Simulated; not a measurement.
**KEuS2 under changes of volume**

One of the cells (26.448 Å³/atom); the others are scaled copies at fixed shape and fractional positions:

```xyz
4
Lattice="2.0490 1.1830 7.2737 -2.0490 1.1830 7.2737 0.0000 -2.3660 7.2737" Properties=species:S:1:pos:R:3 pbc="T T T"
Eu    0.0000    0.0000   10.9106
K     0.0000    0.0000    0.0000
S     0.0000    0.0000   16.6854
S     0.0000    0.0000    5.1358
```

```yaml
Program: an electronic-structure code
Functional: PBE
Potentials_or_basis: built-in PAW
Cutoff: "420 eV (not typed: the program's choice for these potentials)"
k_mesh: 8 × 8 × 8
Occupations: fermi-dirac, width 0.05 eV
Spin: collinear spin, ferromagnetic start
Starting_moments: "[7.0, 0.0, 0.0, 0.0] μB"
```

```tsv
volume (Å³/atom)	energy over the lowest point (meV/atom)	pressure (GPa)	largest force (eV/Å)
24.861	?	?	?
25.390	26.62	4.2	0.242
25.919	14.76	3.0	0.152
26.448	6.61	2.0	0.069
26.977	1.80	1.0	0.008
27.506	0.00	0.1	0.080
28.035	0.91	-0.6	0.147
```

What does the run at 24.861 Å³/atom give?

Energy over the lowest point 42.60 meV/atom; pressure 5.5 GPa; largest force 0.339 eV/Å.

Worked out: A Birch-Murnaghan fit of order 3 (a polynomial in V^(-2/3)) to the other rows has its minimum at 27.58 Å³/atom with B0 = V·E''(V) = 42 GPa and B' = 4.4 at fixed shape and positions, which overstates the stiffness. It gives 42.61 meV/atom at 24.861 Å³/atom, against the run's 42.60, and -dE/dV = 5.5 GPa, against 5.5.

Energies are extrapolated to zero smearing.

Caveats: a cell with one magnetic atom can't hold antiferromagnetic order, which such compounds often take; without U or exact exchange the f levels are misplaced, which can close gaps and shift moments and volumes.

Cost: 7 timed runs behind this (PBE single point; inputs of 4 atoms) took 16 to 25 s of wall time each (median 17 s), on 2 threads of Arm Neoverse V1. Launch command: `dft run input.yaml --threads 2 --pin off --max-ram 5120MiB --backend cpu --events-out ev --progress --plain --runs-dir out`. The hosts were shared, and the program was a development build.
